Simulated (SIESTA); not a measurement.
## ZrS2 in SIESTA: convergence with k mesh

The system is ZrS2.

```
Zr S
1.0
     3.69138    0.00000    0.00000
    -1.84569    3.19683    0.00000
     0.00000    0.00000    6.04108
Zr S
1 2
Direct
  0.00233 0.00147 0.00065
  0.32714 0.66818 0.24361
  0.67227 0.34663 0.75504
```

The cell is a database's computed one.

The cell isn't the ideal one: atoms moved at random, drawn with an rms of 0.05 Å.

```yaml
Program: SIESTA 5.4.2
Task: single point
Functional: LDA
Potentials_or_basis: PseudoDojo 0.4 standard (LDA files)
Basis: DZP (energy shift 0.003 Ry; two zetas on semicore shells)
Grid_cutoff: 800 Ry
Energy_shift: 0.003 Ry
k_mesh: 2 × 2 × 1
Occupations: fermi-dirac, width 0.05 eV
Spin: no spin polarisation
```

These are the settings of the first run; the series varies k mesh, with any setting tied to it.

Hardware: 1 thread of Arm Neoverse V2, with other jobs on the host.

```tsv
k mesh	energy less the tightest run, at zero smearing (meV/atom)	pressure (GPa)	largest force (eV/Å)	gap on the mesh (eV)	SCF cycles	CPU time (s)	peak memory (GiB)
2 × 2 × 1	323.76	-3.07	0.873	0.526	10	40	0.38
3 × 3 × 2	70.91	-4.66	0.609	0.825	9	37	0.38
4 × 4 × 3	28.77	-5.06	0.501	0.700	10	40	0.38
6 × 6 × 4	4.27	-5.36	0.489	0.669	11	44	0.38
7 × 7 × 4	1.67	-5.40	0.484	0.726	11	45	0.38
8 × 8 × 5	0.64	-5.42	0.481	0.702	11	47	0.38
10 × 10 × 6	0.00	-5.43	0.479	0.665	11	52	0.39
```

Against the tightest run, the energy stays within 1 meV/atom from 8 × 8 × 5 on; the pressure stays within 0.1 GPa from 6 × 6 × 4 on; the largest force stays within 0.005 eV/Å from 7 × 7 × 4 on. Not settled before the last step: the gap on the mesh (to 0.01 eV). Meshes of other sizes hit other points, so gaps and Fermi surfaces needn't settle smoothly. The tightest run that finished is the yardstick and may itself not be fully converged.

Caveat, for the tightest run too: the basis of atomic orbitals isn't converged, which shifts pressures, moduli and gaps.
